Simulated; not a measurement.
Input of a run:

Contents of input.yaml:

```yaml
crystal:
  lattice:
    - [-0.014505045, 2.901009, 2.901009]
    - [2.901009, -0.014505045, 2.901009]
    - [2.886503955, 2.886503955, 0.0]
  atoms:
    - { symbol: Se, position: [0.0, 0.0, 0.0] }
    - { symbol: Cu, position: [0.25, 0.25, 0.25] }
    - { symbol: Cu, position: [0.75, 0.75, 0.75] }
hamiltonian:
  xc: pbe
  pseudopotentials: { kind: paw }
kpoints:
  mp_grid: { grid: [8, 8, 8] }
scf:
  occupations: { method: fermi_dirac, width: 0.05 }
output:
  forces: true
  stress: true
  eigenvalues: true
  write_density: true
  write_potential: true
  elf: true
  volumetric_format: npy
relax:
  f_tol: 0.01
  max_steps: 40
```

Potentials or basis: built-in PAW.

Launch:

```bash
$ dft run input.yaml --threads 2 --pin off --max-ram 5632MiB --backend cpu --events-out ev --progress --plain --runs-dir out
```

Task: What does it give for the band gap on the k mesh?

Result: None (metal or under the smearing width).

Task: Estimate the energy gained by relaxing.

Result: 0.2 meV/atom.

Final structure:
```yaml
crystal:
  lattice:
    - [-0.01451, 2.90101, 2.90101]
    - [2.90101, -0.01451, 2.90101]
    - [2.88650, 2.88650, 0.00000]
  atoms:
    - { symbol: Se, position: [0.00000, 0.00000, 0.00000] }
    - { symbol: Cu, position: [0.25307, 0.25307, 0.24693] }
    - { symbol: Cu, position: [0.74693, 0.74693, 0.75307] }
```

Caveat: the run has no spin polarisation.

Timing: the PBE relaxation behind this (3 atoms in its input) took 16 s (wall time) on 2 threads of Arm Neoverse V1, with a peak memory of 0.44 GiB. The host was shared with other jobs. The program was a development build.
